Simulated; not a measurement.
AlBW:

```
W Al B
1.0
     1.60298   -6.95870    0.00000
     1.60298    6.95870    0.00000
     0.00000    0.00000    3.10445
W Al B
2 2 2
Direct
  0.90958 0.09042 0.25000
  0.09042 0.90958 0.75000
  0.30014 0.69986 0.75000
  0.69986 0.30014 0.25000
  0.46548 0.53452 0.75000
  0.53452 0.46548 0.25000
```

The cell comes from a database or a generator and needn't be the stable form of this composition.

```yaml
Program: an electronic-structure code
Task: relaxation of cell and atoms
Functional: LDA
Potentials_or_basis: built-in PAW
Cutoff: "420 eV (not typed: the program's choice for these potentials)"
k_mesh: 9 × 9 × 9
Occupations: fermi-dirac, width 0.05 eV
Spin: no spin polarisation
```

At the start: volume 11.54 Å³/atom.

**Question.** Where does the relaxation end?

**Answer.** It ends after 7 steps and the volume is 11.25 Å³/atom (-2.5 %); space group Cmcm (No. 63, to 0.05 Å).

Step by step:
```
step  energy change (eV)  largest force (eV/Å)  volume (Å³)
   1              0.0000                0.2129        69.26
   2             -0.0336                0.0982        66.87
   3             -0.0389                0.0688        67.54
   4             -0.0392                0.0187        67.53
   5             -0.0392                0.0055        67.52
   6             -0.0392                0.0036        67.52
   7             -0.0381                0.0037        67.52
```

Final structure:
```
W Al B
1.0
     1.58640   -6.91208    0.00000
     1.58640    6.91208    0.00000
     0.00000    0.00000    3.07894
W Al B
2 2 2
Direct
  0.90977 0.09023 0.25000
  0.09023 0.90977 0.75000
  0.30029 0.69971 0.75000
  0.69971 0.30029 0.25000
  0.46591 0.53409 0.75000
  0.53409 0.46591 0.25000
```

Caveat: the plane-wave basis is chosen anew once the cell has moved, so the energies of steps on either side of that aren't comparable; the PAW data sets come from PBE, with cores solved anew for the run's functional, which leaves a small shift of forces and pressure.

Run time: the LDA cell relaxation behind this (6 atoms in its input) took 45 s of wall time on 2 threads of Arm Neoverse V1, with a peak memory of 0.47 GiB. Command: `dft run input.yaml --threads 2 --pin off --max-ram 5632MiB --backend cpu --events-out ev --progress --plain --runs-dir out`. The host was shared with other jobs. The program was a development build.
